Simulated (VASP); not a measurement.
# ThSi2 under changes of volume

One of the cells (19.732 Å³/atom); the others are scaled copies at fixed shape and fractional positions:

```xyz
3
Lattice="4.0114 0.0000 0.0000 -2.0057 3.4740 0.0000 0.0000 0.0000 4.2479" Properties=species:S:1:pos:R:3 pbc="T T T"
Th    0.0000    0.0000    0.0000
Si    2.0057    1.1580    2.1240
Si    0.0000    2.3160    2.1240
```

```yaml
Program: VASP 6.6.1
Functional: PBE
Potentials_or_basis: VASP PAW PBE potentials, release 64 (Th, Si)
Cutoff: 520 eV
k_mesh: 8 × 8 × 6
Occupations: fermi-dirac, width 0.05 eV
Spin: no spin polarisation
```

| volume (Å³/atom) | energy over the lowest point (meV/atom) | pressure (GPa) |
| --- | --- | --- |
| 18.572 | ? | ? |
| 18.959 | 42.49 | 9.9 |
| 19.732 | 9.11 | 4.3 |
| 20.119 | 1.82 | 1.9 |
| 20.506 | 0.00 | -0.3 |

Question: What does the run at 18.572 Å³/atom give?

Answer: Energy over the lowest point 70.21 meV/atom; pressure 13.2 GPa.

Worked out: A Birch-Murnaghan fit of order 2 (a polynomial in V^(-2/3)) to the other rows has its minimum at 20.45 Å³/atom with B0 = V·E''(V) = 111 GPa at fixed shape and positions, which overstates the stiffness. It gives 69.87 meV/atom at 18.572 Å³/atom, against the run's 70.21, and -dE/dV = 13.0 GPa, against 13.2.

Energies are extrapolated to zero smearing.

Time and hardware: 5 timed runs behind this (PBE equation of state; inputs of 3 atoms) needed 36 to 48 s of wall time each (median 42 s), on one MPI rank of Intel Xeon Platinum 8488C (Sapphire Rapids). Launch command: `mpirun -np 1 vasp_std > vasp.out`. The hosts were shared, so the times are rough.
